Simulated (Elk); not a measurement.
**CeO2 under changes of volume**

One of the cells (13.175 Å³/atom); the others are scaled copies at fixed shape and fractional positions:

```
CELL_PARAMETERS angstrom
0.00000 2.70365 2.70365
2.70365 0.00000 2.70365
2.70365 2.70365 0.00000
ATOMIC_POSITIONS crystal
Ce 0.00000 0.00000 0.00000
O 0.75000 0.75000 0.75000
O 0.25000 0.25000 0.25000
```

```yaml
Program: Elk 11.2.3 (patched build)
Functional: PBEsol
Potentials_or_basis: APW+lo converged
rgkmax: 10
k_mesh: 9 × 9 × 9
Occupations: fermi-dirac, width 0.05 eV
Spin: collinear spin, ferromagnetic start
Seed_fields_in_the_spheres: "[1.0, 0.0, 0.0] a.u."
```

```tsv
volume (Å³/atom)	energy over the lowest point (meV/atom)	gap on the mesh (eV)
12.385	25.92	2.25
12.648	?	?
12.912	1.48	2.13
13.175	0.00	2.07
13.439	4.68	2.01
13.702	14.91	1.95
13.966	30.11	1.89
```

What does the run at 12.648 Å³/atom give?

Energy over the lowest point 9.86 meV/atom; gap on the mesh 2.19 eV.

Worked out: A Birch-Murnaghan fit of order 3 (a polynomial in V^(-2/3)) to the other rows has its minimum at 13.10 Å³/atom with B0 = V·E''(V) = 192 GPa and B' = 4.5. It gives 9.87 meV/atom at 12.648 Å³/atom, against the run's 9.86. A straight line through the other rows of the gap, of slope -3 eV per unit of ln V, gives 2.19 eV, against the run's 2.19.

Energies are extrapolated to zero smearing.

Caveats: no other magnetic states were tried; the magnetic or orbital state may not be the lowest; spin-orbit coupling is left out, which moves the levels of the heavy elements; an odd mesh through Γ misses points on the zone boundary, where band edges often lie; without U or exact exchange the f levels are misplaced, which can shift volumes; some core charge leaks from the spheres.

Timing: 7 timed runs behind this (PBEsol equation of state; inputs of 3 atoms) needed 2.5 to 2.8 min of wall time each (median 2.6 min), on 8 threads of Arm Neoverse V2. Launch command: `OMP_NUM_THREADS=8 elk`. The hosts were shared with other jobs.
